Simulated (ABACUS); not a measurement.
Here is an ABACUS 3.10.1 calculation.

run_abacus.py

```python
"""ABACUS run from a structure file: ASE reads it, the script writes STRU, KPT and INPUT."""
import re
import subprocess
import spglib
from ase import Atoms
from ase.io import read
from ase.units import Bohr

atoms = read("CdTe.cif")
cell, frac, numbers = spglib.standardize_cell((atoms.cell[:], atoms.get_scaled_positions(), atoms.numbers), to_primitive=True, symprec=1e-4)
atoms = Atoms(numbers=numbers, cell=cell, scaled_positions=frac, pbc=True)  # the primitive cell
atoms = atoms[(-atoms.numbers).argsort(kind="stable")]  # ABACUS lists atoms element by element
pseudo = {'Te': 'te_pbe_v1.uspp.F.UPF', 'Cd': 'cd_pbe_v1.uspp.F.UPF'}
orbital = {}
magmoms = None
kmesh = [6, 6, 3]
params = {
    'suffix': 'CdTe',
    'calculation': 'scf',
    'basis_type': 'pw',
    'pseudo_dir': './',
    'symmetry': 1,
    'dft_functional': 'pbesol',
    'ecutwfc': 40,
    'pseudo_rcut': 10,
    'nspin': 1,
    'nbands': 28,
    'ks_solver': 'dav',
    'smearing_method': 'fd',
    'smearing_sigma': 0.00367493,
    'scf_thr': 1e-08,
    'scf_nmax': 100,
    'mixing_type': 'broyden',
    'mixing_beta': 0.7,
    'cal_force': 1,
    'cal_stress': 1,
    'ecutrho': 320,
    'out_chg': 1,
    'kpar': 4,
}

symbols = atoms.get_chemical_symbols()
elements = list(dict.fromkeys(symbols))
lines = ["ATOMIC_SPECIES"] + [f"{e} {atoms.get_masses()[symbols.index(e)]:.4f} {pseudo[e]}" for e in elements]
if orbital:
    lines += ["", "NUMERICAL_ORBITAL"] + [orbital[e] for e in elements]
lines += ["", "LATTICE_CONSTANT", f"{1 / Bohr:.10f}", "", "LATTICE_VECTORS"]
lines += [" ".join(f"{x:.10f}" for x in v) for v in atoms.cell]
lines += ["", "ATOMIC_POSITIONS", "Direct"]
for e in elements:
    lines += ["", e, "0.0", str(symbols.count(e))]
    for i, p in enumerate(atoms.get_scaled_positions(wrap=False)):
        if symbols[i] == e:
            mag = "" if magmoms is None else " mag " + " ".join(str(x) for x in (magmoms[i] if isinstance(magmoms[i], list) else [magmoms[i]]))
            lines.append(" ".join(f"{x:.10f}" for x in p) + " 1 1 1" + mag)
open("STRU", "w").write("\n".join(lines) + "\n")
open("KPT", "w").write("K_POINTS\n0\nGamma\n%d %d %d 0 0 0\n" % tuple(kmesh))
open("INPUT", "w").write("INPUT_PARAMETERS\n" + "".join(f"{k:<20s}{v}\n" for k, v in params.items()))

done = subprocess.run(['mpirun', '-np', '4', 'abacus'])
if done.returncode:
    raise SystemExit(done.returncode)
log = open("OUT.CdTe/running_scf.log").read()
print("final energy (eV):", re.findall(r"FINAL_ETOT_IS (\S+)", log))
```

Contents of CdTe.cif:

```cif
data_CdTe
_cell_length_a 4.63326715
_cell_length_b 4.63326715
_cell_length_c 7.60243218
_cell_angle_alpha 90.00000000
_cell_angle_beta 90.00000000
_cell_angle_gamma 120.00000000
_space_group_name_H-M_alt 'P6_3mc'
_space_group_name_Hall 'P 6c -2c'
_space_group_IT_number 186
loop_
_space_group_symop_operation_xyz
'x,y,z'
'x-y,x,z+1/2'
'-y,x-y,z'
'-x,-y,z+1/2'
'-x+y,-x,z'
'y,-x+y,z+1/2'
'y,x,z+1/2'
'x,x-y,z'
'x-y,-y,z+1/2'
'-y,-x,z'
'-x,-x+y,z+1/2'
'-x+y,y,z'
loop_
_atom_site_label
_atom_site_type_symbol
_atom_site_symmetry_multiplicity
_atom_site_Wyckoff_symbol
_atom_site_fract_x
_atom_site_fract_y
_atom_site_fract_z
_atom_site_occupancy
Te1 Te 2 b 0.6666666667 0.3333333333 0.8746354400 1
Cd1 Cd 2 b 0.6666666667 0.3333333333 0.5003645600 1
```

Potentials or basis: GBRV ultrasoft 1.5 PBE, plane waves.

Run with:

```console
$ OMP_NUM_THREADS=1 python run_abacus.py > log
```

(1) What does it give for the band gap on the k mesh?

(2) Predict the pressure.

## Answers

(1) 0.59 eV, direct.

(2) -1.1 GPa.

Caveat: the potentials were made for another functional, which shifts forces and pressure; spin-orbit coupling is left out, which moves the levels of the heavy elements.

Cost: the PBEsol band structure behind this (4 atoms in its input) took 33 s (wall time) on 4 MPI ranks of Intel Xeon 6975P-C (Granite Rapids). The host was shared, so the time is rough.
